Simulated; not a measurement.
# What moves the pressure of Sc?

```yaml
crystal:
  lattice:
    - [0.00000, 2.27050, 2.27050]
    - [2.27050, 0.00000, 2.27050]
    - [2.27050, 2.27050, 0.00000]
  atoms:
    - { symbol: Sc, position: [0.00000, 0.00000, 0.00000] }
```

The cell is COD entry 9008483, as deposited and not checked against the literature; nothing was relaxed.

Spin polarisation is left out, and whether a magnetic state lies lower isn't shown here.

Level of theory: DFT, PBE, all-electron LAPW, scalar-relativistic.

Settings: a Γ-centred 12×12×12 k mesh, Fermi–Dirac smearing of 0.03 eV, basis error target 0.25 meV/atom, no spin polarisation.

In this reference run the pressure is 2.9 GPa (positive in compression). Each change below is made alone, on the same k mesh, with fractional coordinates held unless an atom is moved; x, y and z are the Cartesian axes.

(1) One change shifts the pressure by +1.6 GPa. Which?
A. functional lda
B. spin-orbit coupling on
C. volume scaled by 1.025
D. volume scaled by 0.975
E. functional pbesol
F. functional r2scan

Results:

(1) D. The others give: volume scaled by 1.025, -1.5 GPa; spin-orbit coupling on, 0.0 GPa; functional r2scan, +0.9 GPa; functional lda, -5.4 GPa; functional pbesol, -2.5 GPa.

Cost: 7 timed runs behind this took 3.7 to 39 s of wall time each (median 5.2 s), on one thread of Arm Neoverse V1 (where recorded). Launch command: `dft run input.yaml --threads 1 --pin off --max-ram 2048MiB --backend cpu --events-out ev --progress --plain --runs-dir out`. Some hosts were shared, and the program was a development build.
